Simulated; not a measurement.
Crystal: EuSi2Pd2.

```
CELL_PARAMETERS angstrom
-2.11839 2.11839 4.97638
2.11839 -2.11839 4.97638
2.11839 2.11839 -4.97638
ATOMIC_POSITIONS crystal
Eu 0.00000 0.00000 0.00000
Pd 0.75000 0.25000 0.50000
Pd 0.25000 0.75000 0.50000
Si 0.37845 0.37845 0.00000
Si 0.62155 0.62155 0.00000
```

The cell is a database's computed one.

Base run:

```yaml
Program: an electronic-structure code
Functional: PBEsol
Potentials_or_basis: built-in PAW
Cutoff: "420 eV (not typed: the program's choice for these potentials)"
k_mesh: 9 × 9 × 9
Occupations: fermi-dirac, width 0.05 eV
Spin: no spin polarisation
```

Its results: band gap on the k mesh none (metal or under the smearing width); pressure -7.0 GPa; largest force 0.150 eV/Å.

The run is repeated on the same cell with these changes: spin from no spin polarisation to collinear spin, ferromagnetic start. What comes out?

Band gap on the k mesh none (metal or under the smearing width); pressure -3.8 GPa; net moment 6.81 μB per cell; site moments Eu +6.62; Pd +0.01; Si -0.01 μB; largest force 0.066 eV/Å.

Caveats: without U or exact exchange the f levels are misplaced, which can close gaps and shift moments and volumes; the PAW data sets come from PBE, with cores solved anew for the run's functional, which leaves a small shift of forces and pressure; spin-orbit coupling is left out, which moves the levels of the heavy elements (some runs).

Run times: of two timed runs behind this (PBEsol single point; inputs of 5 atoms), the shorter took 7.7 s of wall time and the longer 29 s, on 2 threads of Arm Neoverse V2. Launch command: `dft run input.yaml --threads 2 --pin off --max-ram 5632MiB --backend cpu --events-out ev --progress --plain --runs-dir out`. The hosts were shared, so the times are rough. The program was a development build.
